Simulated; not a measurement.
# HfO2 (P2_1/c): a series of runs, part 2 of 2

Earlier steps stand in the parts before.

## Step 6: Single point, PBEsol+D3(BJ), 11.53 Å³/atom

The input, input.yaml:

```yaml
crystal:
  lattice:
    - [5.118, 0.0, 0.0]
    - [0.0, 5.1857, 0.0]
    - [-0.8586630598, 0.0, 5.2138671406]
  atoms:
    - { symbol: Hf, position: [0.2755, 0.4603, 0.708] }
    - { symbol: Hf, position: [0.7245, 0.9603, 0.792] }
    - { symbol: Hf, position: [0.7245, 0.5397, 0.292] }
    - { symbol: Hf, position: [0.2755, 0.0397, 0.208] }
    - { symbol: O, position: [0.0742, 0.1684, 0.8467] }
    - { symbol: O, position: [0.9258, 0.6684, 0.6533] }
    - { symbol: O, position: [0.9258, 0.8316, 0.1533] }
    - { symbol: O, position: [0.0742, 0.3316, 0.3467] }
    - { symbol: O, position: [0.4487, 0.7419, 0.9801] }
    - { symbol: O, position: [0.5513, 0.2419, 0.5199] }
    - { symbol: O, position: [0.5513, 0.2581, 0.0199] }
    - { symbol: O, position: [0.4487, 0.7581, 0.4801] }
hamiltonian:
  xc: pbesol
  pseudopotentials: { kind: paw }
  dispersion: d3bj
kpoints:
  mp_grid: { grid: [5, 5, 5] }
scf:
  occupations: { method: fermi_dirac, width: 0.05 }
output:
  forces: true
  stress: true
  eigenvalues: true
  write_density: true
  write_potential: true
  elf: true
  volumetric_format: npy
```

Potentials or basis: built-in PAW.

Started as:

```console
$ dft run input.yaml --threads 2 --pin off --max-ram 5120MiB --backend cpu --events-out ev --progress --plain --runs-dir out
```

Run time: 17 s. Hardware: 2 threads of Intel Xeon at 2.60GHz (Ice Lake), shared host; peak memory 0.74 GiB.

The run converged. Its results:

```
Free energy            : -66903.6755 eV
Pressure               : -4.6 GPa
Largest force          : 0.448 eV/Å
Band gap on the k mesh : 4.10 eV, indirect (least direct gap 4.16 eV)
```

Caveat: odd divisions of the mesh miss points on the zone boundary, where band edges often lie, so the gap on the mesh can be too wide; the pressure holds a Pulay correction of +0.8 GPa for the finite cutoff; spin-orbit coupling is left out, which moves the levels of the heavy elements; the PAW data sets come from PBE, with cores solved anew for the run's functional, which leaves a small shift of forces and pressure.

## Step 7: Single point, PBEsol+D3(BJ), 11.76 Å³/atom (volume scaled by 1.02)

Changes to input.yaml since step 6:

```diff
@@ -2,5 +2,5 @@
   lattice:
-    - [5.118, 0.0, 0.0]
-    - [0.0, 5.1857, 0.0]
-    - [-0.8586630598, 0.0, 5.2138671406]
+    - [5.1518950275, 0.0, 0.0]
+    - [0.0, 5.220043385, 0.0]
+    - [-0.8643497359, 0.0, 5.2483970684]
   atoms:
@@ -30,5 +30 @@
   eigenvalues: true
-  write_density: true
-  write_potential: true
-  elf: true
-  volumetric_format: npy
```

Started as:

```console
$ dft run input.yaml --threads 2 --pin off --max-ram 5120MiB --backend cpu --events-out ev --progress --plain --runs-dir out
```

Wall time 13 s (2 threads of Intel Xeon at 2.60GHz (Ice Lake), shared host); peak memory 0.75 GiB.

Results (log left out):

```
Free energy            : -66903.5562 eV
Pressure               : -9.1 GPa
Largest force          : 0.401 eV/Å
Band gap on the k mesh : 4.03 eV, indirect (least direct gap 4.10 eV)
```

Caveat: odd divisions of the mesh miss points on the zone boundary, where band edges often lie, so the gap on the mesh can be too wide; the pressure holds a Pulay correction of +0.8 GPa for the finite cutoff; spin-orbit coupling is left out, which moves the levels of the heavy elements; the PAW data sets come from PBE, with cores solved anew for the run's functional, which leaves a small shift of forces and pressure.

## Step 8: Single point, PBEsol+D3(BJ), 11.99 Å³/atom (volume scaled by 1.04)

Changes to input.yaml since step 7:

```diff
@@ -2,5 +2,5 @@
   lattice:
-    - [5.1518950275, 0.0, 0.0]
-    - [0.0, 5.220043385, 0.0]
-    - [-0.8643497359, 0.0, 5.2483970684]
+    - [5.1853498288, 0.0, 0.0]
+    - [0.0, 5.2539407204, 0.0]
+    - [-0.8699625537, 0.0, 5.2824785238]
   atoms:
```

Started as:

```console
$ dft run input.yaml --threads 2 --pin off --max-ram 5120MiB --backend cpu --events-out ev --progress --plain --runs-dir out
```

Run time: 12 s. Hardware: 2 threads of Intel Xeon at 2.60GHz (Ice Lake), shared host; peak memory 0.76 GiB.

It converged, with:

```yaml
Free_energy: -66903.3635 eV
Pressure: -13.1 GPa
Largest_force: 0.364 eV/Å
Band_gap_on_the_k_mesh: 3.97 eV, indirect (least direct gap 4.04 eV)
```

Caveat: odd divisions of the mesh miss points on the zone boundary, where band edges often lie, so the gap on the mesh can be too wide; the pressure holds a Pulay correction of +0.8 GPa for the finite cutoff; spin-orbit coupling is left out, which moves the levels of the heavy elements; the PAW data sets come from PBE, with cores solved anew for the run's functional, which leaves a small shift of forces and pressure.

## Step 9: Single point, PBEsol+D3(BJ), 12.22 Å³/atom (volume scaled by 1.06)

Changes to input.yaml since step 8:

```diff
@@ -2,5 +2,5 @@
   lattice:
-    - [5.1853498288, 0.0, 0.0]
-    - [0.0, 5.2539407204, 0.0]
-    - [-0.8699625537, 0.0, 5.2824785238]
+    - [5.2183784252, 0.0, 0.0]
+    - [0.0, 5.2874062132, 0.0]
+    - [-0.8755038659, 0.0, 5.316125791]
   atoms:
```

Potentials or basis: built-in PAW.

Started as:

```console
$ dft run input.yaml --threads 2 --pin off --max-ram 5120MiB --backend cpu --events-out ev --progress --plain --runs-dir out
```

It took 11 s on 2 threads of Intel Xeon at 2.60GHz (Ice Lake), shared host; peak memory 0.76 GiB.

The run converged. Its results:

- Free energy: -66903.1042 eV
- Pressure: -16.8 GPa
- Largest force: 0.337 eV/Å
- Band gap on the k mesh: 3.90 eV, indirect (least direct gap 3.98 eV)

Caveat: odd divisions of the mesh miss points on the zone boundary, where band edges often lie, so the gap on the mesh can be too wide; the pressure holds a Pulay correction of +0.8 GPa for the finite cutoff; spin-orbit coupling is left out, which moves the levels of the heavy elements; the PAW data sets come from PBE, with cores solved anew for the run's functional, which leaves a small shift of forces and pressure.

## Step 10: Equation of state, PBEsol+D3(BJ)

This step only gathers the single runs of the series.

Results:

```
Equilibrium volume                        : 11.32 Å³/atom
Bulk modulus at fixed shape and positions : 256 GPa
Pressure derivative of the bulk modulus   : 4.2
```

Energy against volume, from the lowest point:
| volume (Å³/atom) | energy (meV/atom) |
| --- | --- |
| 10.840 | 17.35 |
| 11.070 | 4.50 |
| 11.301 | 0.00 |
| 11.532 | 3.13 |
| 11.762 | 13.07 |
| 11.993 | 29.14 |
| 12.223 | 50.74 |

Caveat: the cell was scaled at fixed shape and fractional positions, which overstates the stiffness of a crystal with free parameters, most of all of layers and chains. Spin-orbit coupling is left out, which matters for the levels of Hf.

## Step 11: Against experiment

Step 2. Against the measured gap of HfO2, 5.54 eV (indirect; quoted in “Temperature dependence of self-trapped exciton luminescence in nanostructured hafnia powder”, 2021, arxiv:2112.02602), the calculated 3.96 eV is off by -1.58 eV. Spin-orbit coupling on Hf is left out. The value is that of LDA, without temperature or zero-point motion. Semilocal functionals fall short of measured gaps as a rule.
